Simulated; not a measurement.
## Calculated with an electronic-structure code: TaSnS₂, relaxation

Run with:

```bash
dft run input.yaml --threads 1 --pin off --max-ram 2560MiB --backend cpu --events-out ev --progress --plain --runs-dir out
```

Input:

```yaml
crystal:
  lattice:
    - [1.634068, 2.830288, 0.0]
    - [-1.634068, 2.830288, 0.0]
    - [0.0, 0.0, 17.242443]
  atoms:
    - { symbol: Ta, position: [0.3333, 0.3334, 0.25] }
    - { symbol: Ta, position: [0.6666, 0.6667, 0.75] }
    - { symbol: S, position: [0.0, 0.0, 0.16] }
    - { symbol: S, position: [0.0, 0.0, 0.66] }
    - { symbol: S, position: [0.0, 0.0, 0.34] }
    - { symbol: S, position: [0.0, 0.0, 0.84] }
    - { symbol: Sn, position: [0.0, 0.0, 0.0] }
    - { symbol: Sn, position: [0.0, 0.0, 0.5] }
  symmetry: { tolerance: 0.0003 }
kpoints:
  mp_grid: { grid: [9, 9, 1], shift: [0, 0, 0] }
magnetization:
  spin_polarized: false
scf:
  occupations: { method: gaussian, width: 0.0338 }
hamiltonian:
  pseudopotentials: { kind: paw }
  xc: lda
basis:
  ecutwfc: 500
output:
  forces: true
  stress: true
  eigenvalues: true
relax:
  max_steps: 40
  cell: {}
```

Origin of the cell: a database entry, scaled a little.

Output (shortened):

```
Warning: the atoms were moved onto the symmetric positions of the space group found under crystal.symmetry.tolerance 3.0e-4 (fractional; no operation is sought that the atoms, as they stand i […]
Pseudopotentials: kind: paw
Pseudopotential: Ta, paw, valence charge 13, recommended cutoff 420 eV (normal), Ta.paw
Pseudopotential: S, paw, valence charge 6, recommended cutoff 420 eV (normal), S.paw
Pseudopotential: Sn, paw, valence charge 14, recommended cutoff 420 eV (normal), Sn.paw
Functional definition: SPW92
  exchange = slater_x
  correlation = pw_c
Crystal: 8 atoms, lattice volume = 159.489 Å³
Basis set: ecut = 500 eV, 3957 PW (Γ)
Bands: 47, of which v1, the nominal top of the filled ones, is band 39 counted from 1 (38 counted from 0)
Symmetry: 24 space group operations
Space group: P63/mmc (ITA 194), of the structure as read, at distance tolerance 1.6e-3 Å
k-points: 12 of 81
[… 9 lines left out …]
Initial density: superposition of atomic densities (neutral atoms: chi_scale 0, normalization atom), corrected by the library's trained network
Functional: x = slater, c = lda
SCF iter   1: F=—  HF=-34610.035838 eV  Δρ=7.54e-3  dr2=1.12e-1  defer=5
SCF iter   2: F=—  HF=-34610.016608 eV  Δρ=3.64e-3  dr2=2.01e-2  defer=26
SCF iter   3: F=—  HF=-34610.012289 eV  Δρ=6.96e-4  dr2=6.24e-4  defer=26
SCF iter   4: F=—  HF=-34610.012185 eV  Δρ=6.74e-5  dr2=5.89e-6  defer=26
SCF iter   5: F=—  HF=-34610.012166 eV  Δρ=1.05e-5  dr2=2.16e-7  defer=26
SCF iter   6: F=-34610.012166 eV  HF=-34610.012166 eV  Δρ=3.45e-6  dr2=2.70e-8
relax step   1: F+E_penalty+E_count = -34610.012166 eV  Δ(F+E_penalty+E_count) = +0.000e0 eV  max|allowed force component| = 1.535e-1 eV/Å  Δτ_max = 0.0000 Å  P = -0.339 GPa  Ω = 159.489 Å³ […]
relax step   2: F+E_penalty+E_count = -34610.013861 eV  Δ(F+E_penalty+E_count) = -1.695e-3 eV  max|allowed force component| = 6.985e-2 eV/Å  Δτ_max = 0.0131 Å  P = +0.026 GPa  Ω = 159.869 Å³ […]
relax step   3: F+E_penalty+E_count = -34610.014670 eV  Δ(F+E_penalty+E_count) = -8.098e-4 eV  max|allowed force component| = 4.437e-3 eV/Å  Δτ_max = 0.0046 Å  P = +0.076 GPa  Ω = 159.468 Å³ […]
relax step   4: F+E_penalty+E_count = -34610.014707 eV  Δ(F+E_penalty+E_count) = -3.630e-5 eV  max|allowed force component| = 3.522e-3 eV/Å  Δτ_max = 0.0000 Å  P = -0.024 GPa  Ω = 159.610 Å³ […]
relax step   5: F+E_penalty+E_count = -34610.014716 eV  Δ(F+E_penalty+E_count) = -9.514e-6 eV  max|allowed force component| = 3.522e-3 eV/Å  Δτ_max = 0.0000 Å  P = -0.024 GPa  Ω = 159.610 Å³  stress off target by 2.51e-2 GPa […]
SCF 5 converged in 8 iterations: F = -34610.014716 eV  dr2 = 2.49e-16
basis re-selected at this cell: Δ(F+E_penalty+E_count) = -9.514e-6 eV, ΔP = -0.000 GPa vs the last step (what re-selecting the basis moved, of the pressure what is left beyond the Pulay corre […]
SCF converged after 8 iterations
Free energy (F): -34610.014716 eV
Harris-Foulkes:  -34610.014716 eV  (|F-HF|=7.28e-12)
Internal energy: -34610.014695 eV  (E = F + TS)
E sigma→0 (E₀):  -34610.014705 eV
Entropy (-TS):   -0.000021 eV (-0.003 meV/atom)
Fermi energy:    11.284473 eV
--- Per-component energies (eV) ---
  E_band       = -479.140787
  E_kinetic    = 1548.957820
  E_local      = -4139.267862  (includes V_loc(G=0)·N_el)
  E_nonlocal   = 101.857288
  E_hartree    = 1969.142408
  E_xc         = -1584.003699
  E_vxc        = -965.310554  (∫ρ·V_xc dr)
  E_paw        = -26560.011251  (= ΣΔE_a)
  E_vpaw       = -963.662456  (= ΣTr[D̂ρ^β])
  E_aug_tail   = 0.000160  (compensation charges beyond the density's cutoff)
  E_ewald      = -5948.669951
  E_core_change = 1.980392  (= ΣΔE_core)
  E_smearing   = -0.000021  (= −TS)
  Σ components = -34610.014716   (vs F -34610.014716, Δ=0.00e0)
--- Forces (eV/Å), atoms counted from 1 ---
  atom   1  Ta    -0.000000     0.000000    -0.000000
  atom   2  Ta     0.000000    -0.000000     0.000000
  atom   3  S      0.000000     0.000000     0.003522
  atom   4  S      0.000000    -0.000000     0.003522
  atom   5  S     -0.000000     0.000000    -0.003522
  atom   6  S     -0.000000    -0.000000    -0.003522
  atom   7  Sn    -0.000000    -0.000000     0.000000
  atom   8  Sn    -0.000000    -0.000000     0.000000
  max |Σ_I F_I| component: 3.70e-17 eV/Å
--- Stress (GPa, compression-positive) ---
       -0.025082      -0.000000      -0.000000
       -0.000000      -0.025082       0.000000
       -0.000000       0.000000      -0.021069
  P = ⅓ Tr σ = -0.0237 GPa (-0.237 kbar)
--- Relaxed structure (4 steps of the walk, 4 accepted, 1 SCFs on fresh bases) ---
  F+E_penalty+E_count = -34610.014716 eV   max|allowed force component| = 3.522e-3 eV/Å   (the final SCF, on the basis selected at the relaxed cell)
  cell:  # Å, volume = 159.6099 Å³
    - [1.634093, 2.830332, 0.0]
    - [-1.634093, 2.830332, 0.0]
    - [0.0, 0.0, 17.255034]
  atoms:
    - { symbol: Ta, position: [0.333333, 0.333333, 0.250000] }
    - { symbol: Ta, position: [0.666667, 0.666667, 0.750000] }
    - { symbol: S, position: [-3.816e-17, 1.368e-17, 0.160497] }
    - { symbol: S, position: [-3.816e-17, 1.368e-17, 0.660497] }
    - { symbol: S, position: [-3.816e-17, 1.368e-17, 0.339503] }
    - { symbol: S, position: [-3.816e-17, 1.368e-17, 0.839503] }
    - { symbol: Sn, position: [-3.816e-17, 1.368e-17, 0.0] }
    - { symbol: Sn, position: [-3.816e-17, 1.368e-17, 0.500000] }
```

Caveats: no moments, though an odd count or open d shells may carry them; no spin-orbit coupling, though heavy elements are present; the k mesh is coarse if the cell is a metal; the relaxation held the start's symmetry, so the end may be a saddle point.

The run took 26 s on 1 thread of Intel(R) Xeon(R) 6975P-C (Granite Rapids), on a shared host, peak memory 0.53 GiB, from the program's own first density.
